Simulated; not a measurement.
# KCu4Se3: a trial structure relaxed, part 3 of 3

Where does KCu4Se3 go from the start given, structure reported for this formula (P4/mmm, No. 123)?

DFT PBE, scalar-relativistic, plane waves, PAW.

### Step 4. Changed: mp_grid.grid [7, 7, 3], hubbard.sites [{species: Cu, l: d, u_eff: 6.0}], hubbard.double_counting amf, occupations.method fermi_dirac, occupations.width 0.2

input.yaml

```yaml
crystal:
  lattice:
    - [4.0208253441, 0.0, 0.0]
    - [0.0, 4.0208253441, 0.0]
    - [0.0, 0.0, 9.9220477798]
  atoms:
    - { symbol: K, position: [0.5, 0.5, 0.5] }
    - { symbol: Cu, position: [0.0, 0.5, 0.1616536352] }
    - { symbol: Cu, position: [0.5, 0.0, 0.1616536352] }
    - { symbol: Cu, position: [0.0, 0.5, 0.8383463648] }
    - { symbol: Cu, position: [0.5, 0.0, 0.8383463648] }
    - { symbol: Se, position: [0.5, 0.5, 0.0] }
    - { symbol: Se, position: [0.0, 0.0, 0.3000385661] }
    - { symbol: Se, position: [0.0, 0.0, 0.6999614339] }
basis:
  ecutwfc: 420
kpoints:
  mp_grid: { grid: [7, 7, 3] }
hamiltonian:
  xc: pbe
  hubbard: { sites: [{ species: Cu, l: d, u_eff: 6.0 }], double_counting: amf }
scf:
  occupations: { method: fermi_dirac, width: 0.2 }
output:
  forces: true
  eigenvalues: true
  stress: true
```

Run with:

```console
$ dft run input.yaml --threads 1 --pin off --max-ram 2560MiB --backend cpu --events-out ev --progress --plain --runs-dir out
```

The program printed, cut to the lines that bear on the results:

```text
Warning: RAYON_NUM_THREADS=1 ignored (pool sized by the plan → 1); use --threads N
K: projections on atomic orbitals take those of the free atom [Ne] 3s2 3p6 4s1, of charge +0.00 (hamiltonian.pseudopotentials.projection_atoms); the dataset's partial waves leave at most 2.3e-7 of an orbital's norm unspanned inside its sphere
[...]
  atom   5  Cu     0.00000000     0.00000000     0.00989633
  atom   6  Se    -0.00000000     0.00000000     0.00000000
  atom   7  Se     0.00000000     0.00000000     0.02028628
  atom   8  Se    -0.00000000     0.00000000    -0.02028628
[...]
--- Stress (GPa, compression-positive) ---
        0.263120       0.000000       0.000000
        0.000000       0.263120       0.000000
        0.000000       0.000000       0.225894
  P = ⅓ Tr σ = 0.2507 GPa (2.507 kbar)
--- Band table (eV; the first three rows and the last of 20) ---
[...]
Occupation matrices written to <dir>
```

Run time: 33 s. Hardware: 1 thread of Arm Neoverse V1, shared host; peak memory 0.62 GiB.

| run | ending | energy change | pressure (GPa) | gap (eV) | force (eV/Å) | cycles | time |
| --- | --- | --- | --- | --- | --- | --- | --- |
| step 3 | converged | 0 | 0.0 | 0.00 | 0.00 | - | 5.9 min |
| variant | converged | -3.5 meV/atom (σ→0) (Hubbard term changed: no physical gain or loss) | 0.3 | 0.00 | 0.02 | 12 | 33 s |

Changing the k-point mesh, Hubbard U, double counting of the Hubbard term and smearing moves the energy by -3.5 meV/atom (σ→0 values). The U term adds an energy of its own, so the shift says nothing about which run is better.

### Step 5. Results

This closing draws on all 3 parts. Changes of volume or cell count from the first structure of part 1.

Formation energies count from the elements, computed with the same settings in runs not shown here.

```
                          quantity                                                                      value
                              cell  a = 4.021 Å, b = 4.021 Å, c = 9.922 Å, α = 90.00°, β = 90.00°, γ = 90.00°
                       space group                                                           P4/mmm (No. 123)
                            volume                                                              20.05 Å³/atom
                   gap on the mesh                                                               none (metal)
formation energy from the elements                                                             -0.358 eV/atom
```

The space group stayed P4/mmm, and from the first guess the volume went from 19.62 to 20.05 Å³/atom. With -0.36 eV/atom it lies under the elements, which doesn't yet make it stable against other compounds of them. A spin-polarised run here lost its starting moments, which speaks against magnetism, though one start doesn't rule it out.
